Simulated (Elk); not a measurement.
Moving the functional in Se

```cif
data_structure
_symmetry_space_group_name_H-M 'P3_121'
_symmetry_Int_Tables_number 152
_cell_length_a 4.3662
_cell_length_b 4.3662
_cell_length_c 4.9536
_cell_angle_alpha 90.000
_cell_angle_beta 90.000
_cell_angle_gamma 120.000
_cell_volume 81.78
loop_
_atom_site_label
_atom_site_type_symbol
_atom_site_symmetry_multiplicity
_atom_site_Wyckoff_symbol
_atom_site_fract_x
_atom_site_fract_y
_atom_site_fract_z
_atom_site_occupancy
Se1 Se 3 a 0.77460 0.77460 0.00000 1
```

Kept alike: task band structure; k mesh 7 × 7 × 6; occupations fermi-dirac, width 0.05 eV; no spin polarisation. Program: Elk, all-electron APW+lo. The mesh is that of the run's cell of 3 atoms. No spin-orbit coupling.

| run | band gap (eV) |
| --- | --- |
| A | 1.470 |
| B | 0.958 |
| C | 1.012 |
| D | 0.908 |

Spin-orbit coupling, left out here, moves the band edges of heavy atoms and can close or invert small gaps. Gaps are the smaller of the mesh's and the band path's.

Question: The runs differ in the functional alone: LDA; PBE; PBEsol; TB-mBJ. Which run is which?

Answer: Run A is TB-mBJ; run B is PBEsol; run C is PBE; run D is LDA. The band gap runs from 0.908 (LDA) to 1.470 eV (TB-mBJ). From PBE: LDA -0.104; PBEsol -0.054; TB-mBJ +0.458.

Wall time of the runs with 3 atoms in the input: PBEsol band structure, 49 s; LDA band structure, 50 s; PBE band structure, 51 s; TB-mBJ band structure, 3.2 min. They ran on 8 threads of Arm Neoverse V2. Launch command: `OMP_NUM_THREADS=8 elk`. Each time covers all that its run computed. The hosts were shared with other jobs.
